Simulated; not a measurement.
# GaAs (P6_3mc): reference runs

Aim: a first look at GaAs with PBE, on the cell as given and on a disturbed one.

Program: an electronic-structure code. These are calculated values, not measurements. Logs are shortened: lines on timing, memory, paths and dates and some standing lists are left out, and cuts for length are marked.

### 1 Starting point

Symmetry: P6_3mc, No. 186, hexagonal system. Conventional cell: a = 3.994 Å, b = 3.994 Å, c = 6.586 Å, α = 90.00°, β = 90.00°, γ = 120.00°. As (site symmetry 3m) has 4 Ga at 2.45 to 2.46 Å as nearest neighbours. Ga (site symmetry 3m) has 4 As at 2.45 to 2.46 Å as nearest neighbours.

Measurements of this composition are mostly on another form, of space group No. 216.

### 2 Single point, PBE

Contents of input.yaml:

```yaml
crystal:
  lattice:
    - [3.9935904432, 0.0, 0.0]
    - [-1.9967952216, 3.4585507761, 0.0]
    - [0.0, 0.0, 6.58610919]
  atoms:
    - { symbol: As, position: [0.6666666667, 0.3333333333, 0.8740159] }
    - { symbol: As, position: [0.3333333333, 0.6666666667, 0.3740159] }
    - { symbol: Ga, position: [0.6666666667, 0.3333333333, 0.4999841] }
    - { symbol: Ga, position: [0.3333333333, 0.6666666667, 0.9999841] }
hamiltonian:
  xc: pbe
  pseudopotentials: { kind: paw }
kpoints:
  mp_grid: { grid: [8, 8, 4] }
scf:
  occupations: { method: fermi_dirac, width: 0.05 }
output:
  forces: true
  stress: true
  eigenvalues: true
```

Potentials or basis: built-in PAW.

Run with:

```sh
$ dft run input.yaml --threads 2 --pin off --max-ram 5120MiB --backend cpu --events-out ev --progress --plain --runs-dir out
```

The program printed:

```text
Warning: RAYON_NUM_THREADS=2 ignored (pool sized by the plan → 2); use --threads N
Engine: dft, aarch64-unknown-linux-gnu
Pseudopotentials: kind: paw
Pseudopotential: As, paw, valence charge 15, recommended cutoff 420 eV (normal), As.paw
Pseudopotential: Ga, paw, valence charge 13, recommended cutoff 420 eV (normal), Ga.paw
Functional definition: PBE
  parameter kappa = 0.804
  parameter beta = 0.06672455060314922
  exchange = pbe_x(kappa = kappa, mu = beta*pi^2/3)
  correlation = pbe_c(beta = beta)
Crystal: 4 atoms, lattice volume = 90.968 Å³
Basis set: ecut = 420 eV, 1763 PW (Γ), exchange–correlation on 54×54×90 points (8 copies of the dense FFT grid, shifted against one another)
Bands: 34, of which v1, the nominal top of the filled ones, is band 28 counted from 1 (27 counted from 0)
Symmetry: 12 space group operations
Space group: P63mc (ITA 186), of the structure as read, at distance tolerance 4.5e-5 Å
k-points: 30 of 256 (time reversal used)
Non-local potential: As, projectors of the file, l = 0: 2, l = 1: 2, l = 2: 3, l = 3: 1
Non-local potential: Ga, projectors of the file, l = 0: 2, l = 1: 2, l = 2: 3, l = 3: 1
PAW form: soft (Blöchl's): semilocal exchange-correlation on the pseudo side does not see the compensation charge
PAW one-centre angular grid: As, 590 points (default); XC on 64 Gauss nodes
PAW one-centre angular grid: Ga, 590 points (default); XC on 64 Gauss nodes
Initial density: superposition of atomic densities (neutral atoms: chi_scale 0, normalization atom), corrected by the library's trained network
Initial wavefunctions: pseudopotential atomic-orbital guess
Functional: x = pbe(κ = 0.804, μ = 0.2195149727645171), c = pbe(β = 0.06672455060314922)
SCF iter   1: F=—  HF=-17279.640194 eV  |F-HF|=—  |Δ(HF+E_count)|=         —  Δρ=1.59e-3  dr2=3.72e-3  ethr=1.77e-3  ⟨swp⟩=6.0  Hψ=3927  notcnv=0
preconditioner: auto → Resta (q_TF=auto, 2.516 Å⁻¹)  ε∞=3.5  [insulator: Δε(μ)=0.461 eV  Ē_g=14.629 eV  σ=0.050 eV  W_gap=0.98  n_scr=22 (ndim 8)  ℏωp=23.4 eV  f_vac=0.083  D(μ)=0.00/eV (n_scr^D=0)  ε∞_Penn≈3.5]
SCF iter   2: F=—  HF=-17279.637792 eV  |F-HF|=—  |Δ(HF+E_count)|=   2.40e-3  Δρ=8.94e-4  dr2=8.59e-4  ethr=6.65e-6  ⟨swp⟩=2.1  Hψ=1757  notcnv=0  defer=1
SCF iter   3: F=—  HF=-17279.637636 eV  |F-HF|=—  |Δ(HF+E_count)|=   1.57e-4  Δρ=3.81e-4  dr2=2.17e-4  ethr=1.53e-6  ⟨swp⟩=2.0  Hψ=1510  notcnv=0  defer=1
SCF iter   4: F=—  HF=-17279.637669 eV  |F-HF|=—  |Δ(HF+E_count)|=   3.32e-5  Δρ=1.62e-4  dr2=2.59e-5  ethr=3.87e-7  ⟨swp⟩=2.0  Hψ=1224  notcnv=0  defer=1
SCF iter   5: F=—  HF=-17279.637675 eV  |F-HF|=—  |Δ(HF+E_count)|=   6.19e-6  Δρ=4.77e-5  dr2=2.37e-6  ethr=4.62e-8  ⟨swp⟩=2.0  Hψ=1528  notcnv=0  defer=1
SCF iter   6: F=-17279.637676 eV  HF=-17279.637676 eV  |F-HF|=6.78e-8  |Δ(HF+E_count)|=   1.22e-6  Δρ=7.86e-6  dr2=5.95e-8  ethr=1.79e-10  ⟨swp⟩=5.9  Hψ=4759  notcnv=0
SCF 1 converged in 6 iterations: F = -17279.637676 eV  dr2 = 5.95e-8
SCF converged after 6 iterations
Free energy (F): -17279.637676 eV
Harris-Foulkes:  -17279.637676 eV  (|F-HF|=6.78e-8)
Internal energy: -17279.637615 eV  (E = F + TS)
E sigma→0 (E₀):  -17279.637646 eV
Entropy (-TS):   -0.000061 eV (-0.015 meV/atom)
Fermi energy:    8.442367 eV
--- Per-component energies (eV) ---
  E_band       = -628.322043
  E_kinetic    = 438.632556
  E_local      = -7865.046998  (includes V_loc(G=0)·N_el)
  E_nonlocal   = -491.427899
  E_hartree    = 3961.895382
  E_xc         = -296.765764
  E_vxc        = -274.768165  (∫ρ·V_xc dr)
  E_paw        = -7648.777952  (= ΣΔE_a)
  E_vpaw       = -359.508760  (= ΣTr[D̂ρ^β])
  E_aug_tail   = -0.000242  (compensation charges beyond the density's cutoff)
  E_ewald      = -5378.146699
  E_smearing   = -0.000061  (= −TS)
  E_closure    = 0.000000  (closes the sum)
  Σ components = -17279.637676   (vs F -17279.637676, Δ=0.00e0)
--- Forces (eV/Å), atoms counted from 1 ---
  atom   1  As     0.00000000     0.00000000    -0.01406696
  atom   2  As     0.00000000    -0.00000000    -0.01406696
  atom   3  Ga    -0.00000000     0.00000000     0.01405555
  atom   4  Ga     0.00000000    -0.00000000     0.01405555
  max |Σ_I F_I| component: 2.28e-5 eV/Å
--- Stress (GPa, compression-positive) ---
        2.781713       0.000000      -0.000000
       -0.000000       2.781713      -0.000000
       -0.000000       0.000000       2.663859
  P = ⅓ Tr σ = 2.7424 GPa (27.424 kbar)
--- Band table (eV; the first three rows and the last of 30) ---
  k-point 0: bands = ["-27.0336", "-27.0334", "-27.0306", "-27.0306", "-27.0301", "-27.0301", "-27.0218", "-27.0218", "-27.0212", "-27.0212", "-6.7627", "-6.6843", "-6.6812", "-6.6812", "-6.6685", "-6.6685", "-6.6133", "-6.6133", "-6.6012", "-6.6012", "-4.5961", "-2.8694", "1.4874", "6.9441", "6.9441", "8.0054", "8.1886", "8.1886", "8.6580", "8.8985", "11.6801", "11.6801", "12.0444", "13.5805"]
  k-point 1: bands = ["-27.0336", "-27.0334", "-27.0305", "-27.0305", "-27.0302", "-27.0302", "-27.0217", "-27.0217", "-27.0213", "-27.0213", "-6.7522", "-6.6969", "-6.6797", "-6.6797", "-6.6708", "-6.6708", "-6.6112", "-6.6112", "-6.6027", "-6.6027", "-4.4175", "-3.2486", "2.2212", "6.0581", "7.0892", "7.0892", "7.9537", "7.9537", "9.0932", "9.9411", "11.9137", "11.9137", "12.1720", "13.1992"]
  k-point 2: bands = ["-27.0335", "-27.0335", "-27.0303", "-27.0303", "-27.0303", "-27.0303", "-27.0215", "-27.0215", "-27.0215", "-27.0215", "-6.7255", "-6.7255", "-6.6756", "-6.6756", "-6.6756", "-6.6756", "-6.6067", "-6.6067", "-6.6067", "-6.6067", "-3.9176", "-3.9176", "3.9274", "3.9274", "7.4799", "7.4799", "7.4799", "7.4799", "9.6253", "9.6253", "12.4936", "12.4936", "12.4936", "12.4936"]
  k-point 29: bands = ["-27.0328", "-27.0328", "-27.0303", "-27.0303", "-27.0299", "-27.0299", "-27.0213", "-27.0213", "-27.0210", "-27.0210", "-6.7764", "-6.7764", "-6.6539", "-6.6539", "-6.6523", "-6.6523", "-6.6126", "-6.6126", "-6.6068", "-6.6068", "-2.3165", "-2.3165", "1.4851", "1.4851", "4.5134", "4.5134", "6.4019", "6.4019", "10.2235", "10.2235", "12.9787", "12.9787", "13.6814", "13.6814"]
```

Wall time 3.7 s (2 threads of Arm Neoverse V1, shared host); peak memory 0.36 GiB.

What came out:

- Free energy: -17279.6377 eV
- Pressure: 2.7 GPa
- Largest force: 0.014 eV/Å
- Band gap on the k mesh: 0.47 eV, direct

Forces in eV/Å, atoms in the order of the input:
```
As   0.000  0.000 -0.014
As   0.000  0.000 -0.014
Ga   0.000  0.000  0.014
Ga   0.000  0.000  0.014
```

Stress tensor (GPa, compression positive):
```
2.78 0.00 0.00
0.00 2.78 0.00
0.00 0.00 2.66
```

### 3 Single point, PBE (atoms moved at random, drawn with an rms of 0.05 Å)

Contents of input.yaml:

```yaml
crystal:
  lattice:
    - [3.9935904432, 0.0, 0.0]
    - [-1.9967952216, 3.4585507761, 0.0]
    - [0.0, 0.0, 6.58610919]
  atoms:
    - { symbol: As, position: [0.668636, 0.3438, 0.871422] }
    - { symbol: As, position: [0.318764, 0.663475, 0.373641] }
    - { symbol: Ga, position: [0.670612, 0.331108, 0.499517] }
    - { symbol: Ga, position: [0.336366, 0.664247, 1.006641] }
hamiltonian:
  xc: pbe
  pseudopotentials: { kind: paw }
kpoints:
  mp_grid: { grid: [8, 8, 4] }
scf:
  occupations: { method: fermi_dirac, width: 0.05 }
output:
  forces: true
  stress: true
  eigenvalues: true
  write_density: true
  write_potential: true
  elf: true
  volumetric_format: npy
```

Potentials or basis: built-in PAW.

Run with:

```sh
$ dft run input.yaml --threads 2 --pin off --max-ram 5120MiB --backend cpu --events-out ev --progress --plain --runs-dir out
```

The program printed:

```text
Warning: RAYON_NUM_THREADS=2 ignored (pool sized by the plan → 2); use --threads N
[... 9 set-up lines as earlier in the session ...]
Crystal: 4 atoms, lattice volume = 90.968 Å³
Basis set: ecut = 420 eV, 1763 PW (Γ), exchange–correlation on 54×54×90 points (8 copies of the dense FFT grid, shifted against one another)
Bands: 34, of which v1, the nominal top of the filled ones, is band 28 counted from 1 (27 counted from 0)
Symmetry: 1 space group operations
Space group: P1 (ITA 1), of the structure as read, at distance tolerance 4.5e-5 Å
k-points: 132 of 256 (time reversal used)
[... 3 set-up lines as earlier in the session ...]
[... 31 lines left out ...]
  E_vpaw       = -359.418953  (= ΣTr[D̂ρ^β])
  E_aug_tail   = -0.000228  (compensation charges beyond the density's cutoff)
  E_ewald      = -5377.483218
  E_smearing   = -0.000147  (= −TS)
  E_closure    = 0.000000  (closes the sum)
  Σ components = -17279.585908   (vs F -17279.585908, Δ=0.00e0)
--- Forces (eV/Å), atoms counted from 1 ---
  atom   1  As     0.28421641    -0.37149395     0.30361103
  atom   2  As     0.67455635     0.08735303     0.19790451
  atom   3  Ga    -0.65929527    -0.06025461     0.04949848
  atom   4  Ga    -0.29947576     0.34439293    -0.55101884
  max |Σ_I F_I| component: 4.83e-6 eV/Å
--- Stress (GPa, compression-positive) ---
        3.070163       0.571686      -0.970571
        0.571686       1.886406       0.270261
       -0.970571       0.270261       3.625758
  P = ⅓ Tr σ = 2.8608 GPa (28.608 kbar)
--- Band table (eV; the first three rows and the last of 132) ---
  k-point 0: bands = ["-27.1071", "-27.1041", "-27.0931", "-27.0898", "-27.0876", "-26.9707", "-26.9671", "-26.9582", "-26.9531", "-26.9506", "-6.8037", "-6.7462", "-6.7353", "-6.6753", "-6.6738", "-6.6722", "-6.6290", "-6.6216", "-6.5666", "-6.5650", "-4.6001", "-2.8339", "1.3748", "6.8398", "7.0367", "7.8779", "8.2228", "8.3112", "8.6369", "8.9836", "11.6068", "11.6996", "12.1243", "13.4956"]
  k-point 1: bands = ["-27.1071", "-27.1041", "-27.0931", "-27.0898", "-27.0876", "-26.9707", "-26.9671", "-26.9582", "-26.9531", "-26.9506", "-6.7990", "-6.7462", "-6.7353", "-6.6820", "-6.6738", "-6.6727", "-6.6287", "-6.6213", "-6.5667", "-6.5650", "-4.4231", "-3.2225", "2.1201", "5.9745", "6.9786", "7.1765", "7.9687", "8.0809", "9.1533", "9.9681", "11.8124", "11.9469", "12.2128", "13.1329"]
  k-point 2: bands = ["-27.1071", "-27.1041", "-27.0931", "-27.0898", "-27.0876", "-26.9707", "-26.9671", "-26.9582", "-26.9531", "-26.9506", "-6.7938", "-6.7461", "-6.7353", "-6.6889", "-6.6741", "-6.6731", "-6.6284", "-6.6210", "-6.5668", "-6.5651", "-4.0066", "-3.8154", "3.7837", "3.8943", "7.2203", "7.4758", "7.5901", "7.7442", "9.5685", "9.8149", "12.2138", "12.3831", "12.6896", "12.7347"]
  k-point 131: bands = ["-27.1068", "-27.1038", "-27.0931", "-27.0897", "-27.0867", "-26.9697", "-26.9677", "-26.9581", "-26.9518", "-26.9508", "-6.8389", "-6.7701", "-6.7209", "-6.6908", "-6.6712", "-6.6651", "-6.6238", "-6.6019", "-6.5779", "-6.5578", "-2.6610", "-2.3995", "1.4046", "1.6057", "5.8520", "5.9549", "5.9910", "6.3018", "9.3219", "9.5744", "10.9655", "11.3565", "14.8320", "15.0301"]
```

rho_z.tsv:

```text
# z_ang	rho[e/angstrom^3]
# format = dft-planar-average/11
# lattice	3.993590443	0.000000000	0.000000000
# lattice	-1.996795222	3.458550776	0.000000000
# lattice	0.000000000	0.000000000	6.586109190
# sites	4
# site	33	1.983760142	1.189049757	5.739280443
# site	33	-0.051810846	2.294661976	2.460840424
# site	31	2.016994802	1.145153830	3.289873504
# site	31	0.016942807	2.297331977	6.629847541
0.000000	1.378522e0
0.146358	1.242435e0
0.292716	7.978300e-1
0.439074	4.192288e-1
0.585432	2.299285e-1
0.731790	1.521007e-1
[... 37 lines left out ...]
6.293393	8.091520e-1
6.439751	1.108018e0
```

v_z.tsv:

```text
# z_ang	v_es[eV]	v_tot[eV]
# format = dft-planar-average/11
# xc	pbe
# density_cutoff_ev	1680
# datasets	As=:simpson_from_first_knot:soft	Ga=:simpson_from_first_knot:soft
# lattice	3.993590443	0.000000000	0.000000000
# lattice	-1.996795222	3.458550776	0.000000000
# lattice	0.000000000	0.000000000	6.586109190
# sites	4
# site	33	1.983760142	1.189049757	5.739280443
# site	33	-0.051810846	2.294661976	2.460840424
# site	31	2.016994802	1.145153830	3.289873504
# site	31	0.016942807	2.297331977	6.629847541
0.000000	2.713058e0	-8.295684e0
0.146358	3.726409e0	-6.767906e0
0.292716	4.608578e0	-5.240182e0
0.439074	5.489549e0	-3.599790e0
0.585432	6.518293e0	-1.750050e0
0.731790	7.709681e0	1.886018e-1
[... 37 lines left out ...]
6.293393	1.729254e0	-9.826831e0
6.439751	1.888961e0	-9.470331e0
```

Wall time 28 s (2 threads of Arm Neoverse V1, shared host); peak memory 0.55 GiB.

Results:

- Free energy: -17279.5859 eV
- Pressure: 2.9 GPa
- Largest force: 0.715 eV/Å
- Band gap on the k mesh: 0.33 eV, direct

Forces on the atoms (eV/Å):
```
As   0.284 -0.371  0.304
As   0.675  0.087  0.198
Ga  -0.659 -0.060  0.049
Ga  -0.299  0.344 -0.551
```

Stress tensor (GPa, compression positive):
```
 3.07  0.57 -0.97
 0.57  1.89  0.27
-0.97  0.27  3.63
```
